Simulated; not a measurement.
**SrZn2N2: competing structures**

Theory: DFT PBE, scalar-relativistic, plane waves, PAW. Settings: cutoff 420 eV, Γ-centred meshes no coarser than 0.19 Å⁻¹ for metals and 0.3 Å⁻¹ for insulators (2π included), Gaussian smearing.

All energies are static (0 K, no zero-point motion). The comparison covers the computed candidates alone. For metals, differences of a few meV/atom aren't resolved. No run is spin-polarised.

```json
{"#": "1", "started from": "database cell", "space group": "P-3m1 (No. 164)", "atoms": "5", "V (Å³/atom)": "13.8", "ΔE (meV/atom)": "0", "gap on mesh (eV)": "0.46"}
{"#": "2", "started from": "ThCr2Si2 type", "space group": "I4/mmm (No. 139)", "atoms": "5", "V (Å³/atom)": "14.0", "ΔE (meV/atom)": "133", "gap on mesh (eV)": "0.25"}
{"#": "3", "started from": "database cell", "space group": "I4/mcm (No. 140)", "atoms": "10", "V (Å³/atom)": "16.3", "ΔE (meV/atom)": "139", "gap on mesh (eV)": "0.33"}
{"#": "4", "started from": "sites of a reported ZnB2Ir2 cell, changed", "space group": "I4/mmm (No. 139)", "atoms": "5", "V (Å³/atom)": "14.0", "ΔE (meV/atom)": "390", "gap on mesh (eV)": "0.00"}
```

The lowest structure: Space group P-3m1 (No. 164), trigonal, a = 3.565 Å, c = 6.269 Å. Sr has 6 N at 2.68 Å; Zn is coordinated by 4 N at 2.14–2.22 Å and 3 Zn at 2.62 Å; around N lie 4 Zn at 2.14–2.22 Å and 3 Sr at 2.68 Å. Its energy against the elements is -0.255 eV/atom. Energies over the elements count from the lowest elemental structures computed at the same level (N₂ as a molecule), with no empirical corrections.

```
Sr Zn N
1.0
     3.56512    0.00000    0.00000
    -1.78256    3.08748    0.00000
     0.00000    0.00000    6.26858
Sr Zn N
1 2 2
Direct
  0.00000 0.00000 0.50000
  0.66667 0.33333 0.12918
  0.33333 0.66667 0.87082
  0.66667 0.33333 0.77472
  0.33333 0.66667 0.22528
```

The second: Space group I4/mmm (No. 139), tetragonal, a = 3.529 Å, c = 11.250 Å. Sr is coordinated by 8 N at 2.96 Å and 8 Zn at 3.32 Å (next Sr at 3.53 Å); around Zn lie 4 N at 2.14 Å and 4 Zn at 2.50 Å; N has 4 Zn at 2.14 Å.

Timing: 11 of the runs behind this took 2.9 s to 2.1 min of wall time each (median 25 s), on 1 to 4 threads of Arm Neoverse V1 or Arm Neoverse V2 (where recorded). Of these: PBE relaxation (2 atoms), 25 s on one thread; PBE cell relaxation (7 runs), 14 s to 2.1 min each on 1 to 4 threads. Launch command of the longest: `dft run input.yaml --threads 1 --pin off --max-ram 2560MiB --backend cpu --events-out ev --progress --plain --runs-dir out`. This isn't a like-for-like benchmark. Some hosts were shared with other jobs. The program was a development build.
